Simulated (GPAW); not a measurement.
Crystal: AlN.

```
CELL_PARAMETERS angstrom
0.00000 2.03452 2.03452
2.03452 0.00000 2.03452
2.03452 2.03452 0.00000
ATOMIC_POSITIONS crystal
Al 0.50000 0.50000 0.50000
N 0.00000 0.00000 0.00000
```

Measurements of this composition are mostly on another form, of space group No. 186.

Base run:

```yaml
Program: GPAW 26.7.0
Functional: PBE
Potentials_or_basis: GPAW PAW data sets (gpaw-data 1.2.1)
Cutoff: 650 eV
Basis: pw
k_mesh: 9 × 9 × 9
Occupations: fermi-dirac, width 0.05 eV
Spin: no spin polarisation
```

Its results: band gap on the k mesh 4.61 eV, indirect (least direct gap 5.38 eV).

**Question.** The run is repeated on the same cell with these changes: functional from PBE to HSE06; cutoff from 650 eV to 600 eV; k mesh from 9 × 9 × 9 to 5 × 5 × 5. What comes out?

**Answer.** Band gap on the k mesh 6.41 eV, indirect (least direct gap 6.87 eV).

Several settings changed at once, so the effect can't be laid on one alone.

Caveats: some runs use coarse meshes; an odd mesh through Γ misses points on the zone boundary, where band edges often lie.

Wall time of the runs with 2 atoms in the input: PBE single point, 7.6 s; HSE06 single point, 27 min. They ran on one thread of Arm Neoverse V1. This isn't a like-for-like benchmark. The hosts were shared, so the times are rough.
